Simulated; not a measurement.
The system is SiO2.

```xyz
12
Lattice="5.0691 0.0000 0.0000 -2.5345 4.3899 0.0000 0.0000 0.0000 8.5585" Properties=species:S:1:pos:R:3 pbc="T T T"
Si    0.0000    2.9266    3.7411
Si    0.0000    2.9266    0.5381
Si    2.5345    1.4633    4.8174
Si    2.5345    1.4633    8.0204
O     2.1354    0.0000    0.0000
O     0.0000    2.9266    2.1396
O     2.5345    1.4633    6.4189
O    -1.4668    2.5406    4.2792
O     1.4668    2.5406    0.0000
O     2.9337    0.0000    4.2792
O     1.0677    1.8493    4.2792
O    -1.0677    1.8493    0.0000
```

The cell comes from a database or a generator and needn't be the stable form of this composition.

Base run:

```yaml
Program: an electronic-structure code
Functional: LDA
Potentials_or_basis: built-in PAW
Cutoff: "420 eV (not typed: the program's choice for these potentials)"
k_mesh: 6 × 6 × 3
Occupations: fermi-dirac, width 0.05 eV
Spin: no spin polarisation
```

Its results: band gap on the k mesh 5.41 eV, indirect (least direct gap 5.43 eV); pressure -1.4 GPa; largest force 0.058 eV/Å.

**Question.** The run is repeated on the same cell with these changes: functional from LDA to PBEsol. What comes out?

**Answer.** Band gap on the k mesh 5.63 eV, indirect (least direct gap 5.64 eV); pressure 2.0 GPa; largest force 0.144 eV/Å.

PBEsol binds less tightly than LDA, so the same cell stands under more pressure.

Caveats: odd divisions of the mesh miss points on the zone boundary, where band edges often lie, so the gap on the mesh can be too wide; the PAW data sets come from PBE, with cores solved anew for the run's functional, which leaves a small shift of forces and pressure; the density of states is complete only up to the lowest level of the last band computed.

A k mesh can miss the band edges.

Run times: two timed runs behind this (inputs of 12 atoms) took 20 s of wall time each, on 4 threads of Arm Neoverse V1. Launch command: `dft run input.yaml --threads 4 --pin off --max-ram 11264MiB --backend cpu --events-out ev --progress --plain --runs-dir out`. The hosts were shared, and the program was a development build.
